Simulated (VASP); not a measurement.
Set up this calculation in VASP 6.6.1, as the native input.

```
Task                   : single point
Functional             : PBE
Potentials or basis    : VASP PAW PBE potentials, release 64 (Ta_pv, S)
Cutoff                 : 520 eV
k mesh                 : 9 × 9 × 9
Occupations            : fermi-dirac, width 0.05 eV
Spin                   : no spin polarisation
Further INCAR settings : ALGO = Normal; EDIFF = 1e-07; NBANDS = 18
```

The structure of TaS2 lies in POSCAR:

```
TaS2
1.0
    1.6688130200      0.9634896400      6.3284135800
   -1.6688130200      0.9634896400      6.3284135800
    0.0000000000     -1.9269792900      6.3284135800
Ta S
1 2
Direct
    0.8386917800      0.8366420200      0.8207824100
    0.4154745400      0.4164994200      0.4244292200
    0.5788336900      0.5798585700      0.5877883700
```

The cell comes from a database or a generator and needn't be the stable form of this composition.

The cell isn't the ideal one: atom 1 moved 0.06 Å.

These files were run (other wordings do the same):

INCAR

```
SYSTEM = TaS2
PREC     = Accurate       ! precision mode
ENCUT    = 520            ! plane-wave cutoff, eV
EDIFF    = 1E-7           ! SCF threshold, eV
ISMEAR   = -1             ! smearing method
SIGMA    = 0.05           ! smearing width, eV
LREAL    = .False.        ! projectors in reciprocal space
LASPH    = .True.         ! aspherical terms in the spheres
NELM     = 100            ! most SCF steps
ALGO     = Normal         ! electronic algorithm
ISIF     = 2              ! what is computed and relaxed
LWAVE    = .False.        ! write WAVECAR
LCHARG   = .False.        ! write CHGCAR
GGA      = PE             ! functional
NBANDS   = 18             ! bands
```

KPOINTS

```
regular mesh
0
Gamma
  9 9 9
  0 0 0
```

Potentials or basis: VASP PAW PBE potentials, release 64 (Ta_pv, S).

Command:

```sh
$ cat potpaw_PBE.64/Ta_pv/POTCAR potpaw_PBE.64/S/POTCAR > POTCAR
$ mpirun -np 1 vasp_std > vasp.out
```

Results of the run:

* Pressure: 1.6 GPa
* Largest force: 1.024 eV/Å
* Band gap on the k mesh: none (metal or under the smearing width)

Caveat: forces of over 1 eV/Å show positions far from the minimum, so gaps and moduli don't describe the material at rest.

Run time: 14 min on 1 thread of Intel(R) Xeon(R) Platinum 8488C (Sapphire Rapids), with other jobs on the host, peak memory 0.61 GiB.
